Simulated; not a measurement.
## TiS2: density of states with PBEsol

TiS2:

```
CELL_PARAMETERS angstrom
3.41200 0.00000 0.00000
-1.70600 2.95488 0.00000
0.00000 0.00000 5.69500
ATOMIC_POSITIONS crystal
Ti 0.00000 0.00000 0.00000
S 0.66667 0.33333 0.75000
S 0.33333 0.66667 0.25000
```

- Program: an electronic-structure code
- Task: density of states
- Functional: PBEsol
- Potentials or basis: all-electron LAPW, scalar-relativistic
- Cutoff: 230 eV (chosen from the basis error)
- Basis error allowed: 0.002 eV/atom
- k mesh: 9 × 9 × 5
- Occupations: fermi-dirac, width 0.05 eV
- Spin: no spin polarisation

```json
{"Pressure": "-3.6 GPa", "Largest force": "0.273 eV/Å", "Band gap on the k mesh": "none (metal or under the smearing width)"}
```

Forces on the atoms (eV/Å):
```
Ti   0.000  0.000  0.000
S    0.000  0.000  0.273
S    0.000  0.000 -0.273
```

Stress tensor (GPa, compression positive):
```
-4.10  0.00  0.00
 0.00 -4.10  0.00
 0.00  0.00 -2.50
```

Levels at points of the mesh, in eV from the Fermi level:
| k point | band 16 | band 17 | band 18 | band 19 | band 20 | band 21 | band 22 | band 23 | band 24 |
| --- | --- | --- | --- | --- | --- | --- | --- | --- | --- |
| (0.00, 0.00, 0.00) | -2.76 | -2.76 | 0.00 | 0.09 | 0.09 | 0.48 | 0.48 | 0.88 | 3.47 |

States per cell in windows of 1 eV (zero at the Fermi level; states under -8 eV left out):
```csv
from (eV),total
-8.0,0.00
-7.0,0.00
-6.0,0.22
-5.0,2.60
-4.0,1.96
-3.0,3.96
-2.0,2.59
-1.0,0.66
0.0,1.89
1.0,3.97
2.0,0.43
3.0,1.72
4.0,0.00
5.0,0.00
```

Wall time 8.3 s on 2 threads of Arm Neoverse V1, with other jobs on the host, peak memory 0.34 GiB.

Caveat: the density of states is complete only up to the lowest level of the last band computed.
